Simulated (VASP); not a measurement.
# Compounds in the rock-salt structure: equation of state

LDA, VASP 6.6.1. Volumes (times the given one): 0.91, 0.94, 0.97, 1, 1.03, 1.06, 1.09. Cutoff, mesh and other numerical settings are chosen for each system.

| System | Equilibrium volume (Å³/atom) | Bulk modulus (GPa) | Pressure derivative of the modulus | Volume at zero printed pressure (Å³/atom) |
|---|---|---|---|---|
| MgO | 8.912 | 178.8 | 4.1 | 8.907 |
| CaO | 13.152 | 128.1 | 4.4 | 13.147 |
| PbS | 25.015 | 63.7 | 4.0 | 25.011 |
| AgCl | 19.213 | 69.3 | 5.2 | 19.210 |
| PbSe | 27.640 | 57.2 | 4.2 | 27.635 |

## Input for PbSe

INCAR:
```
GGA = CA ; ISMEAR = 0
SIGMA = 0.03 ; LWAVE = False
LCHARG = False ; ISIF = 2
NSW = 0 ; PREC = Accurate
LASPH = True ; LREAL = False
ALGO = Normal ; EDIFF = 1E-7
NELM = 120 ; GGA_COMPAT = False
ENCUT = 620 ; EFERMI = MIDGAP
```

KPOINTS:
```
Automatic mesh
0
Gamma
  10 10 10
  0 0 0
```

POSCAR.step1:
```
PbSe
1.0
    0.0000000000      2.9659293354      2.9659293354
    2.9659293354      0.0000000000      2.9659293354
    2.9659293354      2.9659293354      0.0000000000
Pb Se
1 1
Direct
    0.0000000000      0.0000000000      0.0000000000
    0.5000000000      0.5000000000      0.5000000000
```

POSCAR.step2:
```
PbSe
1.0
    0.0000000000      2.9981702236      2.9981702236
    2.9981702236      0.0000000000      2.9981702236
    2.9981702236      2.9981702236      0.0000000000
Pb Se
1 1
Direct
    0.0000000000      0.0000000000      0.0000000000
    0.5000000000      0.5000000000      0.5000000000
```

POSCAR.step3:
```
PbSe
1.0
    0.0000000000      3.0297322296      3.0297322296
    3.0297322296      0.0000000000      3.0297322296
    3.0297322296      3.0297322296      0.0000000000
Pb Se
1 1
Direct
    0.0000000000      0.0000000000      0.0000000000
    0.5000000000      0.5000000000      0.5000000000
```

POSCAR.step4:
```
PbSe
1.0
    0.0000000000      3.0606500000      3.0606500000
    3.0606500000      0.0000000000      3.0606500000
    3.0606500000      3.0606500000      0.0000000000
Pb Se
1 1
Direct
    0.0000000000      0.0000000000      0.0000000000
    0.5000000000      0.5000000000      0.5000000000
```

POSCAR.step5:
```
PbSe
1.0
    0.0000000000      3.0909554363      3.0909554363
    3.0909554363      0.0000000000      3.0909554363
    3.0909554363      3.0909554363      0.0000000000
Pb Se
1 1
Direct
    0.0000000000      0.0000000000      0.0000000000
    0.5000000000      0.5000000000      0.5000000000
```

POSCAR.step6:
```
PbSe
1.0
    0.0000000000      3.1206779849      3.1206779849
    3.1206779849      0.0000000000      3.1206779849
    3.1206779849      3.1206779849      0.0000000000
Pb Se
1 1
Direct
    0.0000000000      0.0000000000      0.0000000000
    0.5000000000      0.5000000000      0.5000000000
```

POSCAR.step7:
```
PbSe
1.0
    0.0000000000      3.1498448903      3.1498448903
    3.1498448903      0.0000000000      3.1498448903
    3.1498448903      3.1498448903      0.0000000000
Pb Se
1 1
Direct
    0.0000000000      0.0000000000      0.0000000000
    0.5000000000      0.5000000000      0.5000000000
```

Commands (each step's output is kept before the next begins):
```
cat potpaw_LDA.64/Pb_d/POTCAR potpaw_LDA.64/Se/POTCAR > POTCAR
cp POSCAR.step1 POSCAR
mpirun -np 1 vasp_std > vasp.out
cp POSCAR.step2 POSCAR
mpirun -np 1 vasp_std > vasp.out
cp POSCAR.step3 POSCAR
mpirun -np 1 vasp_std > vasp.out
cp POSCAR.step4 POSCAR
mpirun -np 1 vasp_std > vasp.out
cp POSCAR.step5 POSCAR
mpirun -np 1 vasp_std > vasp.out
cp POSCAR.step6 POSCAR
mpirun -np 1 vasp_std > vasp.out
cp POSCAR.step7 POSCAR
mpirun -np 1 vasp_std > vasp.out
```

Time and hardware: 5 timed runs behind this (LDA equation of state; inputs of 2 atoms) took 90 s to 4.3 min of wall time each (median 3.8 min), on one MPI rank of various Intel Xeon processors. The hosts were shared with other jobs, which can slow a run.
